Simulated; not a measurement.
Crystal: P2W.

```
CELL_PARAMETERS angstrom
4.25000 -1.58400 0.00000
4.25000 1.58400 0.00000
-3.66134 0.00000 6.50659
ATOMIC_POSITIONS crystal
W 0.15820 0.15820 0.70650
W 0.84180 0.84180 0.29350
P 0.40120 0.40120 0.60320
P 0.59880 0.59880 0.39680
P 0.86200 0.86200 0.97590
P 0.13800 0.13800 0.02410
```

| Property | Result |
| --- | --- |
| Program | unnamed code |
| Task | relaxation of cell and atoms |
| Functional | PBEsol |
| Potentials or basis | built-in PAW |
| Cutoff | 420 eV (not typed: the program's choice for these potentials) |
| k mesh | 9 × 9 × 4 |
| Occupations | fermi-dirac, width 0.05 eV |
| Spin | no spin polarisation |
| Hubbard terms | W d U = 1 eV |

At the start: volume 14.60 Å³/atom.

Task: How do energy, volume and symmetry change on relaxing?

Result: It ends after 8 steps and the volume is 14.41 Å³/atom (-1.3 %); space group C2/m (No. 12, to 0.05 Å).

Step by step:
| step | energy change (eV) | largest force (eV/Å) | volume (Å³) |
| --- | --- | --- | --- |
| 1 | 0.0000 | 0.1655 | 87.60 |
| 2 | -0.0110 | 0.1073 | 86.03 |
| 3 | -0.0136 | 0.0502 | 86.47 |
| 4 | -0.0141 | 0.0262 | 86.49 |
| 5 | -0.0141 | 0.0172 | 86.46 |
| 6 | -0.0141 | 0.0168 | 86.49 |
| 7 | -0.0142 | 0.0008 | 86.47 |
| 8 | -0.0138 | 0.0008 | 86.47 |

Final structure:
```cif
data_structure
_symmetry_space_group_name_H-M 'P 1'
_symmetry_Int_Tables_number 1
_cell_length_a 4.5115
_cell_length_b 4.5115
_cell_length_c 7.4459
_cell_angle_alpha 117.218
_cell_angle_beta 117.218
_cell_angle_gamma 40.823
_cell_volume 86.47
loop_
_atom_site_label
_atom_site_type_symbol
_atom_site_fract_x
_atom_site_fract_y
_atom_site_fract_z
_atom_site_occupancy
W1 W 0.15766 0.15766 0.70616 1
W2 W 0.84234 0.84234 0.29384 1
P1 P 0.39867 0.39867 0.60013 1
P2 P 0.60133 0.60133 0.39987 1
P3 P 0.86154 0.86154 0.97539 1
P4 P 0.13846 0.13846 0.02461 1
```

Caveat: the plane-wave basis is chosen anew once the cell has moved, so the energies of steps on either side of that aren't comparable; U without spin polarisation on a metal has little footing; the PAW data sets come from PBE, with cores solved anew for the run's functional, which leaves a small shift of forces and pressure; the U is typed as a test and isn't derived for this compound.

The PBEsol+U cell relaxation behind this (6 atoms in its input) took 53 s of wall time on 2 threads of Intel Xeon Platinum 8488C (Sapphire Rapids), with a peak memory of 0.73 GiB. Launch command: `dft run input.yaml --threads 2 --pin off --max-ram 5632MiB --backend cpu --events-out ev --progress --plain --runs-dir out`. The host was shared with other jobs. The program was a development build.
